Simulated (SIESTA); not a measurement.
# LuN under changes of volume

One of the cells (13.532 Å³/atom); the others are scaled copies at fixed shape and fractional positions:

```
Lu N
1.0
     0.00000    2.38300    2.38300
     2.38300    0.00000    2.38300
     2.38300    2.38300    0.00000
Lu N
1 1
Direct
  0.00000 0.00000 0.00000
  0.50000 0.50000 0.50000
```

* Program: SIESTA 5.4.2
* Functional: LDA
* Potentials or basis: PseudoDojo 0.4 standard (PBE and LDA files)
* Basis: DZP (energy shift 0.003 Ry; two zetas on semicore shells)
* Grid cutoff: 800 Ry
* Energy shift: 0.003 Ry
* k mesh: 10 × 10 × 10
* Occupations: fermi-dirac, width 0.05 eV
* Spin: no spin polarisation

```tsv
volume (Å³/atom)	energy over the lowest point (meV/atom)	pressure (GPa)
12.720	0.00	-4.0
12.991	10.06	-7.8
13.262	26.16	-11.4
13.532	47.96	-14.3
13.803	74.45	-17.1
14.074	105.44	-19.6
14.344	?	?
```

Q: What does the run at 14.344 Å³/atom give?

A: Energy over the lowest point 140.71 meV/atom; pressure -21.9 GPa.

Worked out: A Birch-Murnaghan fit of order 3 (a polynomial in V^(-2/3)) to the other rows has its minimum at 12.48 Å³/atom, just outside them, with B0 = V·E''(V) = 212 GPa and B' = 4.5. It gives 140.09 meV/atom at 14.344 Å³/atom, against the run's 140.71, and -dE/dV = -21.6 GPa, against -21.9.

Energies are extrapolated to zero smearing.

Caveats: the potentials were made for another functional, which shifts forces and pressure; the basis of atomic orbitals isn't converged, which shifts pressures, moduli and gaps.

Cost: 7 timed runs behind this (LDA single point; inputs of 2 atoms) needed 67 to 87 s of wall time each (median 79 s), on one thread of Intel Xeon 6975P-C (Granite Rapids). Launch command of the longest: `siesta LuN.fdf > LuN.out 2>&1`. The hosts were shared, so the times are rough.
